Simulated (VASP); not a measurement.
## VASP 6.6.1 run: CuCl

INCAR

```
SIGMA = 0.02
ENCUT = 520
NSW = 0
NELM = 53
ISMEAR = -1
NBANDS = 16
PREC = Accurate
LREAL = .FALSE.
ISIF = 2
EDIFF = 1E-7
LWAVE = .FALSE.
GGA = PE
LASPH = .TRUE.
LCHARG = .FALSE.
IVDW = 12
IBRION = -1
```

KPOINTS

```
KPOINTS created by Atomic Simulation Environment
0
Gamma
8 8 8
0 0 0
```

POSCAR

```
Cu Cl
 1.0000000000000000
     1.9232029003836533    1.1103617122261045    3.1402775762058930
    -1.9232029003836533    1.1103617122261045    3.1402775762058930
     0.0000000000000000   -2.2207234245022089    3.1402775761882138
 Cu  Cl
   1   1
Cartesian
  0.0000000000000001 -0.0000000000495743  9.3406438957786566
 -0.0000000000000000 -0.0000000000120755  2.2752428585851430
```

The recommended PBE PAW datasets give the neutral cell 18 valence electrons.

Command

```
mpirun -np 1 vasp_std
```

OSZICAR

```
N       E                     dE             d eps       ncg     rms          rms(c)
DAV:   1     0.116150431613E+03    0.11615E+03   -0.84935E+03  2088   0.140E+03
DAV:   2     0.316165453599E+01   -0.11299E+03   -0.10277E+03  2256   0.267E+02
DAV:   3    -0.630477868929E+01   -0.94664E+01   -0.93154E+01  2784   0.791E+01
DAV:   4    -0.653812437586E+01   -0.23335E+00   -0.23317E+00  2392   0.121E+01
DAV:   5    -0.654682667935E+01   -0.87023E-02   -0.87017E-02  2984   0.257E+00    0.515E+00
DAV:   6    -0.641660864220E+01    0.13022E+00   -0.13268E+00  2464   0.307E+01    0.304E+00
DAV:   7    -0.634424397748E+01    0.72365E-01   -0.43049E-01  2184   0.169E+01    0.183E+00
DAV:   8    -0.634255535092E+01    0.16886E-02   -0.12751E-02  3352   0.118E+00    0.671E-01
DAV:   9    -0.634252595783E+01    0.29393E-04   -0.28208E-03  2848   0.132E+00    0.633E-02
DAV:  10    -0.634257785231E+01   -0.51894E-04   -0.40816E-04  3376   0.386E-01    0.322E-02
DAV:  11    -0.634263197226E+01   -0.54120E-04   -0.92138E-05  2568   0.108E-01    0.130E-02
DAV:  12    -0.634263068535E+01    0.12869E-05   -0.39622E-06  3256   0.280E-02    0.757E-03
DAV:  13    -0.634263090322E+01   -0.21787E-06   -0.15270E-06  3176   0.170E-02    0.325E-03
DAV:  14    -0.634263093945E+01   -0.36229E-07   -0.99687E-08  2256   0.689E-03
   1 F= -.68927443E+01 E0= -.68927443E+01  d E =-.102503E-07
```

From OUTCAR

```
k-points           NKPTS =     65   k-points in BZ     NKDIM =     65   number of bands    NBANDS=     16

   NELECT =      18.0000    total number of electrons

   dimension x,y,z NGX =    30 NGY =   30 NGZ =   30
   dimension x,y,z NGXF=    60 NGYF=   60 NGZF=   60

  energy-cutoff  :      520.00
  volume of cell :       40.24
      direct lattice vectors                 reciprocal lattice vectors
     1.923202900  1.110361712  3.140277576     0.259982969  0.150101237  0.106147729
    -1.923202900  1.110361712  3.140277576    -0.259982969  0.150101237  0.106147729
     0.000000000 -2.220723425  3.140277576     0.000000000 -0.300202474  0.106147729

 k-points in reciprocal lattice and weights: KPOINTS created by Atomic Simulation Env
   0.00000000  0.00000000  0.00000000       0.002
   0.12500000 -0.00000000  0.00000000       0.012
   0.25000000 -0.00000000  0.00000000       0.012
   0.37500000 -0.00000000  0.00000000       0.012
   0.50000000 -0.00000000  0.00000000       0.006
   0.12500000  0.12500000  0.00000000       0.012
   0.25000000  0.12500000  0.00000000       0.023
   0.37500000  0.12500000  0.00000000       0.023
   ...

 E-fermi :   4.0129

 k-point     1 :       0.0000    0.0000    0.0000
  band No.  band energies     occupation
      1     -13.2159      2.00000
      2      -1.1285      2.00000
      3      -1.1285      2.00000
      4      -1.1278      2.00000
      5       2.3108      2.00000
      6       2.3108      2.00000
      7       3.7416      2.00000
      8       3.7418      2.00000
      9       3.7418      2.00000
     10       4.2586      0.00001
     11      10.4927      0.00000
     12      10.4927      0.00000
     13      10.4940      0.00000
     14      15.4443      0.00000
     15      15.4443      0.00000
     16      16.3470      0.00000

 k-point     2 :       0.1250   -0.0000    0.0000
  band No.  band energies     occupation
      1     -13.1570      2.00000
      2      -1.4264      2.00000
      3      -1.1250      2.00000
      4      -1.1244      2.00000
      5       2.3023      2.00000
      6       2.3023      2.00000
      7       3.3842      2.00000
      8       3.6720      2.00000
      9       3.6721      2.00000
     10       4.9129      0.00000
     11      10.1363      0.00000
     12      10.6889      0.00000
     13      10.6899      0.00000
     14      14.9085      0.00000
     15      14.9088      0.00000
     16      16.8257      0.00000

 k-point     3 :       0.2500   -0.0000    0.0000
  band No.  band energies     occupation
      1     -13.0095      2.00000
      2      -2.0488      2.00000
      3      -1.1189      2.00000
      4      -1.1184      2.00000
      5       2.3029      2.00000
      6       2.3029      2.00000
      7       2.9360      2.00000
      8       3.4968      2.00000
      9       3.4969      2.00000
     10       5.9051      0.00000
     11       9.7828      0.00000
     12      10.9868      0.00000
     13      10.9872      0.00000
     14      14.6830      0.00000
     15      14.6839      0.00000
     16      15.9922      0.00000

 ...

  Total      -0.68457    -0.68457    -0.68376    -0.00000    -0.00000     0.00000
  in kB     -27.25965   -27.25965   -27.22731    -0.00000    -0.00000     0.00000
  external pressure =      -27.25 kB  Pullay stress =        0.00 kB

 POSITION                                       TOTAL-FORCE (eV/Angst)
 -----------------------------------------------------------------------------------
      0.00000     -0.00000      9.34064         0.000000      0.000000     -0.000040
      0.00000     -0.00000      2.27524         0.000000     -0.000000      0.000040
 -----------------------------------------------------------------------------------
    total drift:                                0.000000      0.000000     -0.000059

  FREE ENERGIE OF THE ION-ELECTRON SYSTEM (eV)
  ---------------------------------------------------
  free  energy   TOTEN  =        -6.8927443059 eV

  energy  without entropy=       -6.8927442956  energy(sigma->0) =       -6.89274430
```

It converged. Results: gap between bands v and c on the k mesh 0.52 eV; least direct gap on the k mesh 0.52 eV; pressure -2.7 GPa. Band v is the last that the valence electrons fill when counted band by band, and c is the next.

On sound settings PBE gives a gap of 0.52 eV on its mesh and a pressure of -0.3 GPa for the intended cell.

The run took about 41 s on one core of a shared host (Intel Xeon Platinum 8488C) and held 0.19 GiB at most.
